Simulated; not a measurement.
## Two states of RbVF$_{3}$

```yaml
crystal:
  lattice:
    - [4.17703, 0.00000, 4.17703]
    - [0.00000, 4.17703, 0.00000]
    - [4.17703, 0.00000, -4.17703]
  atoms:
    - { symbol: Rb, position: [0.00000, 0.00000, 0.00000] }
    - { symbol: Rb, position: [0.50000, 0.00000, 0.50000] }
    - { symbol: F, position: [0.25000, 0.50000, 0.25000] }
    - { symbol: F, position: [0.75000, 0.50000, 0.75000] }
    - { symbol: F, position: [0.25000, 0.50000, 0.75000] }
    - { symbol: F, position: [0.75000, 0.50000, 0.25000] }
    - { symbol: F, position: [0.00000, 0.00000, 0.50000] }
    - { symbol: F, position: [0.50000, 0.00000, 0.00000] }
    - { symbol: V, position: [0.00000, 0.50000, 0.50000] }
    - { symbol: V, position: [0.50000, 0.50000, 0.00000] }
```

Level: PBE, with U_eff = 5.6 eV on V d (all-electron-ortho-atomic projectors); 420 eV; 4×6×4 Γ-centred mesh; fermi-dirac occupations (width 0.1 eV); the program, fixed geometry.

State A: V9 up, V10 up (collinear spin). State B: V9 down, V10 up (collinear spin).

Question: Which state is lower, and how do they differ?

Answer: State B is lower by 2.7 meV an atom at zero smearing.

| state | free energy (meV/atom) | largest moment in a small sphere (μB) | net moment (μB/cell) | gap on mesh (eV) | pressure (GPa) | largest force (eV/Å) |
| --- | --- | --- | --- | --- | --- | --- |
| A | 2.7 | 2.27 | 6.00 | 3.85 | 6.2 | 0.00 |
| B | 0.0 | 2.27 | 0.00 | 4.34 | 6.1 | 0.00 |

Origin: a database entry at a rescaled volume.

Of two timed runs behind this (inputs of 10 atoms), the shorter needed 54 s of wall time and the longer 2.1 min, on 2 threads of Arm Neoverse V1. Launch command: `dft run input.yaml --threads 2 --pin off --max-ram 5120MiB --backend cpu --events-out ev --progress --plain --runs-dir out`. The hosts were shared, and the program was a development build.
